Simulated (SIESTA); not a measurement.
The system is PbO (Litharge).

```
CELL_PARAMETERS angstrom
3.99000 0.00000 0.00000
0.00000 3.99000 0.00000
0.00000 0.00000 5.01000
ATOMIC_POSITIONS crystal
Pb 0.50000 0.00000 0.76000
Pb 0.00000 0.50000 0.24000
O 0.50000 0.50000 0.00000
O 0.00000 0.00000 0.00000
```

Base run:

* Program: SIESTA 5.4.2
* Functional: PBE
* Potentials or basis: PseudoDojo 0.4 standard (PBE files)
* Basis: DZP (energy shift 0.003 Ry; two zetas on semicore shells)
* Grid cutoff: 800 Ry
* Energy shift: 0.003 Ry
* k mesh: 7 × 7 × 6
* Occupations: fermi-dirac, width 0.05 eV
* Spin: no spin polarisation

Its results: band gap on the k mesh 1.38 eV, indirect (least direct gap 2.29 eV); pressure 5.6 GPa; largest force 0.432 eV/Å.

The run is repeated on the same cell with these changes: functional from PBE to vdW-DF-cx. What comes out?

Band gap on the k mesh 1.38 eV, indirect (least direct gap 2.26 eV); pressure 2.7 GPa; largest force 0.329 eV/Å.

Caveats: spin-orbit coupling is left out, which as a rule narrows the gap of such compounds by several tenths of an eV; the mesh misses the band edges, which the band path finds closer together; the basis of atomic orbitals isn't converged, which shifts pressures, moduli and gaps; the potentials were made for another functional, which shifts forces and pressure (some runs).

Not every run made on this cell is shown here.

Wall time of the runs with 4 atoms in the input: PBE band structure, 82 s; vdW-DF-cx band structure, 3.1 min. They ran on one thread of Intel Xeon 6975P-C (Granite Rapids). Launch command: `siesta < PbO.fdf > PbO.out 2>&1`. Each time covers all that its run computed. The hosts were shared with other jobs, which can slow a run.
